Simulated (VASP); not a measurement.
# HBr (Cmc2_1) in VASP: single point with r2SCAN

Aim: the single point of HBr with r2SCAN.

Everything below comes from runs of VASP 6.6.1. Logs are shortened: lines on timing, memory, paths and dates and some standing lists are left out, and cuts for length are marked.

### Step 1. The crystal as given

Symmetry: Cmc2_1, No. 36, orthorhombic system. The conventional cell has a = 6.508 Å, b = 5.409 Å, c = 5.452 Å, α = 90.00°, β = 90.00°, γ = 90.00°. H (site symmetry m) has 1 Br at 1.45 Å as nearest neighbours. Around Br (site symmetry m) lie 1 H at 1.45 Å.

The cell comes from a database or a generator and needn't be the stable form of this composition.

### Step 2. Single point, r2SCAN

Input file POSCAR:

```
HBr
1.0
    3.2539244100     -2.7044308100      0.0000000000
    3.2539244100      2.7044308100      0.0000000000
    0.0000000000      0.0000000000      5.4523060900
H Br
2 2
Direct
    0.0559297800      0.9440702200      0.3182876200
    0.9440702200      0.0559297800      0.8182876200
    0.2486340700      0.7513659300      0.5027123800
    0.7513659300      0.2486340700      0.0027123800
```

Input file INCAR.step1:

```
ALGO = Normal
EDIFF = 1E-4
ENCUT = 520
GGA = PE
ISMEAR = -1
LASPH = True
LCHARG = False
LREAL = False
LWAVE = True
NBANDS = 16
NELM = 100
PREC = Accurate
SIGMA = 0.03
```

Input file INCAR.step2:

```
ALGO = Normal
EDIFF = 1E-7
ENCUT = 520
ISIF = 2
ISMEAR = -1
ISTART = 1
LASPH = True
LCHARG = False
LMIXTAU = True
LREAL = False
LWAVE = False
METAGGA = R2SCAN
NBANDS = 16
NELM = 100
PREC = Accurate
SIGMA = 0.03
```

Input file KPOINTS:

```
k-points
0
Gamma
  5 5 4
```

Potentials or basis: VASP PAW PBE potentials, release 64 (H, Br).

Launch:

```bash
$ cat potpaw_PBE.64/H/POTCAR potpaw_PBE.64/Br/POTCAR > POTCAR
$ cp INCAR.step1 INCAR
$ mpirun -np 1 vasp_std > vasp.out
$ cp INCAR.step2 INCAR
$ mpirun -np 1 vasp_std > vasp.out
```

OUTCAR:

```text
EDIFF = 1E-7
   ENCUT = 520
   ISIF = 2
   ISMEAR = -1
   ISTART = 1
   LASPH = True
   LREAL = False
   METAGGA = R2SCAN
   NELM = 100
   PREC = Accurate

 ion  position               nearest neighbor table
   1  0.056  0.944  0.318-   3 1.45
   2  0.944  0.056  0.818-   4 1.45
   3  0.249  0.751  0.503-   1 1.45
   4  0.751  0.249  0.003-   2 1.45

  LATTYP: Found a base centered orthorhombic cell.
 ALAT       =     5.4088616200
 B/A-ratio  =     1.2031827170
 C/A-ratio  =     1.0080320912

  Lattice vectors:

 A1 = (  -3.2539244100,  -2.7044308100,   0.0000000000)
 A2 = (   3.2539244100,  -2.7044308100,   0.0000000000)
 A3 = (   0.0000000000,   0.0000000000,   5.4523060900)

Analysis of symmetry for initial positions (statically):
=====================================================================
 Subroutine PRICEL returns:
 Original cell was already a primitive cell.

 Routine SETGRP: Setting up the symmetry group for a
 base centered orthorhombic supercell.

 Subroutine GETGRP returns: Found  4 space group operations
 (whereof  2 operations were pure point group operations)
 out of a pool of  8 trial point group operations.

The static configuration has the point symmetry C_1h.
 The point group associated with its full space group is C_2v.

Analysis of symmetry for dynamics (positions and initial velocities):
=====================================================================
 Subroutine PRICEL returns:
 Original cell was already a primitive cell.

 Routine SETGRP: Setting up the symmetry group for a
 base centered orthorhombic supercell.

 Subroutine GETGRP returns: Found  4 space group operations
 (whereof  2 operations were pure point group operations)
 out of a pool of  8 trial point group operations.

The dynamic configuration has the point symmetry C_1h.
 The point group associated with its full space group is C_2v.

 Subroutine INISYM returns: Found  4 space group operations
 (whereof  2 operations are pure point group operations),
 and found     1 'primitive' translations

----------------------------------------------------------------------------------------

                                     Primitive cell

[... 86 lines left out ...]
   ISTART =      1    job   : 0-new  1-cont  2-samecut
   ICHARG =      0    charge: 1-file 2-atom 10-const
   ISPIN  =      1    spin polarized calculation?
   LNONCOLLINEAR =      F non collinear calculations
   LSORBIT =      F    spin-orbit coupling
   LASPH  =      T    aspherical Exc in radial PAW
   ENCUT  =  520.0 eV  38.22 Ry    6.18 a.u.   7.87  7.87 10.14*2*pi/ulx,y,z
   NELM   =    100;   NELMIN=  2; NELMDL=  0     # of ELM steps
   EDIFF  = 0.1E-06   stopping-criterion for ELM
   LREAL  =      F    real-space projection
   EDIFFG = 0.1E-05   stopping-criterion for IOM
   NSW    =      0    number of steps for IOM
   IBRION =     -1    ionic relax: 0-MD 1-quasi-New 2-CG
   NFREE  =      0    steps in history (QN), initial steepest desc. (CG)
   ISIF   =      2    stress and relaxation
   ISYM   =      2    0-nonsym 1-usesym 2-fastsym
   POTIM  = 0.5000    time-step for ionic-motion
   TEBEG  =    0.0;   TEEND  =   0.0 temperature during run
   PSTRESS=    0.0 pullay stress
   NELECT =      16.0000    total number of electrons
   NUPDOWN=      -1.0000    fix difference up-down
   EMIN   =  10.00;   EMAX   =-10.00  energy-range for DOS
   EFERMI =   0.00;   METHOD = LEGACY
   ISMEAR =    -1;   SIGMA  =   0.03  broadening in eV -4-tet -1-fermi 0-gaus
   EFERMI_NEDOS =   21; number of points for ismear=-14 and -15
   IALGO  =     38    algorithm
   IMIX   =      4    mixing-type and parameters
     AMIX     =   0.40;   BMIX     =  1.00
     AMIX_MAG =   1.60;   BMIX_MAG =  1.00
  volume/ion in A,a.u.               =      23.99       161.89
  Fermi-wavevector in a.u.,A,eV,Ry     =   0.901053  1.702743 11.046521  0.811896
  Thomas-Fermi vector in A             =   2.024086
   LORBIT       =      0    0 simple, 1 ext, 2 COOP (PROOUT), +10 PAW based schemes
   METAGGA = R2SCAN    functional components
   LHFCALC =     F    Hartree Fock is set to
   AEXX    =    0.0000 exact exchange contribution
   IVDW    =     0    specifies the selected vdW correction
   LEPSILON=     F    determine dielectric tensor
   LRPA    =     F    only Hartree local field effects (RPA)
 non-spin polarized calculation
  energy-cutoff  :      520.00
  volume of cell :       95.96
 maximum number of plane-waves:      2616
   NGX = 15   NGY = 15   NGZ = 21

 number of electron      16.0000004 magnetization

 Free energy of the ion-electron system (eV)
  ---------------------------------------------------
  ext. energy  EPLUGINS =         0.00000000
  ---------------------------------------------------
  free energy    TOTEN  =       -34.51942351 eV

  energy without entropy =      -34.51942351  energy(sigma->0) =      -34.51942351

 E-fermi :  -2.0098     XC(G=0):  -7.3644

 val. band max:       -2.6638981120   @ k =   0.0000   0.0000   0.0000
 cond. band min:       2.6772392190   @ k =   0.0000   0.0000   0.0000
 fundamental gap:      5.3411373310
 Fermi energy:        -2.0098096893

 k-point     1 :       0.0000    0.0000    0.0000
  band No.  band energies     occupation
      1     -17.2148      2.00000
      2     -16.5530      2.00000
      3      -7.3760      2.00000
      4      -6.7099      2.00000
      5      -3.2083      2.00000
      6      -3.0508      2.00000
[... 433 lines left out ...]
      3      -7.2135      2.00000
      4      -7.2135      2.00000
      5      -3.5457      2.00000
      6      -3.5457      2.00000
[... 8 lines left out ...]
     15       9.9352      0.00000
     16       9.9352      0.00000

 [... further k-points ...]
[... 5 lines left out ...]
  --------------------------------------------------------------------------------------
  -------------------------------------------------------------------------------------
  Total       -0.0695061     -0.0315519      0.0107254      0.0000000      0.0000000      0.0000000
  in kB       -1.1604869     -0.5267962      0.1790726      0.0000000      0.0000000      0.0000000
  external PRESSURE =      -0.5027368 kB  Pullay stress =       0.0000000 kB

 VOLUME and BASIS-vectors are now :
 -----------------------------------------------------------------------------
  energy-cutoff  :      520.00
  volume of cell :       95.96
      direct lattice vectors                 reciprocal lattice vectors
     3.253924410 -2.704430810  0.000000000     0.153660607 -0.184881787  0.000000000
     3.253924410  2.704430810  0.000000000     0.153660607  0.184881787  0.000000000
     0.000000000  0.000000000  5.452306090     0.000000000  0.000000000  0.183408632

 POSITION                                       TOTAL-FORCE (eV/Angst)
 -----------------------------------------------------------------------------------
      3.25392      2.40191      1.73540         0.000000     -0.005113     -0.008182
      3.25392     -2.40191      4.46155         0.000000      0.005113     -0.008182
      3.25392      1.35960      2.74094         0.000000     -0.014172      0.008182
      3.25392     -1.35960      0.01479         0.000000      0.014172      0.008182
 -----------------------------------------------------------------------------------
    total drift:                               -0.000000     -0.000000      0.000611

  FREE ENERGIE OF THE ION-ELECTRON SYSTEM (eV)
  ---------------------------------------------------
  free  energy   TOTEN  =       -34.5194235103 eV

  energy  without entropy=      -34.5194235103  energy(sigma->0) =      -34.51942351
```

OUTCAR.step1:

```text
EDIFF = 1E-4
   ENCUT = 520
   GGA = PE
   ISMEAR = -1
   LASPH = True
   LREAL = False
[... 687 lines left out ...]
      3.25392     -2.40191      4.46155         0.000000     -0.206050     -0.217185
      3.25392      1.35960      2.74094         0.000000     -0.181520      0.217185
      3.25392     -1.35960      0.01479         0.000000      0.181520      0.217185
 -----------------------------------------------------------------------------------
    total drift:                               -0.000000     -0.000000      0.006009

  FREE ENERGIE OF THE ION-ELECTRON SYSTEM (eV)
  ---------------------------------------------------
  free  energy   TOTEN  =       -11.0335921458 eV

  energy  without entropy=      -11.0335921458  energy(sigma->0) =      -11.03359215
```

OSZICAR.step1:

```text
N       E                     dE             d eps       ncg     rms          rms(c)
DAV:   1     0.848954806961E+02    0.84895E+02   -0.62033E+03   864   0.811E+02
DAV:   2    -0.422662588282E+01   -0.89122E+02   -0.82182E+02  1272   0.145E+02
DAV:   3    -0.110975039677E+02   -0.68709E+01   -0.68494E+01  1056   0.462E+01
DAV:   4    -0.111589081287E+02   -0.61404E-01   -0.61399E-01  1144   0.528E+00
DAV:   5    -0.111593954389E+02   -0.48731E-03   -0.48731E-03  1064   0.476E-01    0.864E+00
DAV:   6    -0.110587011063E+02    0.10069E+00   -0.73154E-02   928   0.156E+00    0.470E+00
DAV:   7    -0.110321114021E+02    0.26590E-01   -0.92010E-02   984   0.178E+00    0.546E-01
DAV:   8    -0.110333588632E+02   -0.12475E-02   -0.70128E-03   992   0.535E-01    0.182E-01
DAV:   9    -0.110335348409E+02   -0.17598E-03   -0.31496E-04  1080   0.111E-01    0.470E-02
DAV:  10    -0.110335921458E+02   -0.57305E-04   -0.72312E-05   712   0.588E-02
   1 F= -.11033592E+02 E0= -.11033592E+02  d E =-.100626E-10
```

Wall time 96 s (1 thread of Intel Xeon Platinum 8488C (Sapphire Rapids), shared host); peak memory 0.22 GiB.

Results:

```
Free energy            : -34.5194 eV
Pressure               : -0.1 GPa
Largest force          : 0.016 eV/Å
Band gap on the k mesh : 5.34 eV, direct
```

Forces on the atoms (eV/Å):
```
H    0.000 -0.005 -0.008
H    0.000  0.005 -0.008
Br   0.000 -0.014  0.008
Br   0.000  0.014  0.008
```

Levels at points of the mesh, in eV from the valence-band top:
```csv
k point,band 6,band 7,band 8,band 9,band 10,band 11
"(0.00, 0.00, 0.00)",-0.39,-0.34,0.00,5.34,6.44,7.45
"(0.00, 0.00, 0.50)",-0.87,-0.19,-0.19,7.41,7.41,8.52
```

Caveat: the PAW data sets were made with another functional, which shifts forces and pressure a little; an odd mesh through Γ misses points on the zone boundary, where band edges often lie.
